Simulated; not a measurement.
The system is TaRu.

```
CELL_PARAMETERS angstrom
1.65412 -2.34161 0.00000
1.65412 2.34161 0.00000
0.00000 0.00000 4.16242
ATOMIC_POSITIONS crystal
Ta 0.50000 0.50000 0.50000
Ru 0.00000 0.00000 0.00000
```

The cell comes from a database or a generator and needn't be the stable form of this composition.

Base run:

```yaml
Program: an electronic-structure code
Functional: r2SCAN
Potentials_or_basis: all-electron LAPW, scalar-relativistic
Cutoff: 296 eV
Density_cutoff: 1184 eV
Basis_error_allowed: 0.001 eV/atom
k_mesh: 10 × 10 × 7
Occupations: fermi-dirac, width 0.05 eV
Spin: no spin polarisation
```

Its results: pressure -5.1 GPa.

Problem. The run is repeated on the same cell with these changes: functional from r2SCAN to LDA. What comes out?

Solution. Pressure -13.9 GPa.

Not every run made on this cell is shown here.

Timing: of two timed runs behind this (inputs of 2 atoms), the shorter took 26 s of wall time and the longer 84 s, on one thread of AMD EPYC 9R45 (Zen 5) or Intel Xeon Platinum 8259CL (Skylake/Cascade Lake). The hosts were shared, and the program was a development build.
